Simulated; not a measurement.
Runs of the program on LiB. It takes space group P6_3/mmc (No. 194, hexagonal). The conventional cell has a = 4.010 Å, b = 4.010 Å, c = 3.095 Å, α = 90.00°, β = 90.00°, γ = 120.00°. Around B (site symmetry -6m2) lie 2 B at 1.55 Å. Around Li (site symmetry -6m2) lie 3 B at 2.32 Å. The cell comes from a database or a generator and needn't be the stable form of this composition.

| screening (1/Å) | gap on the mesh (eV) | pressure (GPa) |
| --- | --- | --- |
| 0.3 | none | (a) |
| 0.15 | none | 0.0 |
| 0.2 | none | 0.1 |
| 0.1 | none | 0.0 |

Alike in all rows: task single point; level HSE06 form with a typed share of exact exchange; potentials or basis built-in PAW; no spin polarisation; cell as given; k mesh 4 × 4 × 5; cutoff (eV) 420; smearing fermi-dirac 0.05 eV; the mesh is coarse, so values aren't converged.

Q: Fill in the values left out.

A: (a) 0.2.

Caveats: all runs use coarse meshes; the PAW data sets come from PBE, with cores solved anew for the run's functional, which leaves a small shift of forces and pressure; the thresholds are loose for stress.

A gap of «none» marks a metal or a gap under the smearing width.

Run times: 4 timed runs behind this (inputs of 4 atoms) took 5.5 to 18 s of wall time each, on 2 threads of Intel Xeon 6975P-C (Granite Rapids). Launch command: `dft run input.yaml --threads 2 --pin off --max-ram 5632MiB --backend cpu --events-out ev --progress --plain --runs-dir out`. The hosts were shared with other jobs. The program was a development build.
